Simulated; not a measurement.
The system is GeS.

```
Ge S
1.0
     1.93412   -5.52900    0.00000
     1.93412    5.52900    0.00000
     0.00000    0.00000    3.86175
Ge S
2 2
Cartesian
  1.9341 3.9997 0.9654
  1.9341 -3.9997 2.8963
  1.9341 1.6487 0.9654
  1.9341 -1.6487 2.8963
```

Measurements of this composition are mostly on another form, of space group No. 62.

Base run:

```yaml
Program: an electronic-structure code
Functional: PBE
Potentials_or_basis: all-electron LAPW, scalar-relativistic
Cutoff: 249 eV (chosen from the basis error)
Basis_error_allowed: 0.002 eV/atom
k_mesh: 7 × 7 × 7
Occupations: fermi-dirac, width 0.05 eV
Spin: no spin polarisation
```

Its results: band gap on the k mesh 0.79 eV, indirect (least direct gap 1.38 eV); pressure 1.6 GPa; largest force 0.246 eV/Å.

Q: The run is repeated on the same cell with these changes: k mesh from 7 × 7 × 7 to 4 × 4 × 4; occupations from fermi-dirac, width 0.05 eV to fermi-dirac, width 0.03 eV. What comes out?

A: Band gap on the k mesh 1.02 eV, indirect (least direct gap 1.19 eV); pressure 1.5 GPa; largest force 0.227 eV/Å.

Caveats: some runs use coarse meshes; the mesh misses the band edges, which the band path finds closer together (some runs).

Wall times with 4 atoms in the input: PBE single point, 28 s; PBE band structure, 65 s. They ran on 2 threads of Intel Xeon at 2.5 GHz (Skylake/Cascade Lake). Each time covers all that its run computed. The hosts were shared, and the program was a development build.
